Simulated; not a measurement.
**Calculated coordination and ²³Na quadrupole coupling for Na2MgAlF7**

Cell: a computed structure from the Materials Project (it need not be an observed phase).

Space group Ima2 (No. 46); a = 10.1395, b = 7.4472, c = 7.1591 Å.

```
site  Wyckoff  site symmetry       x       y       z
 Na1       4b            m..  0.2500  0.2229  0.6641
 Na3       4a            ..2  0.0000  0.0000  0.9201
  Mg       4b            m..  0.2500  0.7519  0.1597
  Al       4a            ..2  0.0000  0.0000  0.4098
  F9       8c              1  0.3870  0.9308  0.5943
 F13       8c              1  0.8885  0.4290  0.7259
 F17       4b            m..  0.2500  0.6374  0.4090
 F19       8c              1  0.5862  0.7197  0.9109
```

One atom of each set is listed; the run and its k-mesh use a cell of 22 atoms with edges of 7.24, 7.24, 7.24 Å.

Level of theory: DFT, r2SCAN, plane waves and PAW, scalar-relativistic, 500 eV cutoff, Γ-centred 5×5×5 k-points, Fermi–Dirac smearing 0.02 eV.

Q(²³Na) = 104.0 mb.

Q: Rank these Na sites by |C_Q|, smallest first.
A. Na3: 8 F at 2.26–2.73 Å
B. Na1: 6 F at 2.46–2.63 Å; also 2 F at 2.98 Å

A: B (2.49 MHz, η = 0.09), A (3.29 MHz, η = 0.32).

Like point charges on the first shell alone (each adding as 1/d³) would put Na1 above Na3: the covalent part of each bond and the atoms beyond the first shell count as well.

Timing: the run behind this (22 atoms in its input) took 3.4 min (wall time) on one thread of Arm Neoverse V2. Command: `dft run input.yaml --threads 1 --pin off --max-ram 2560MiB --backend cpu --events-out ev --progress --plain --runs-dir out`. The host was shared with other jobs. The program was a development build.
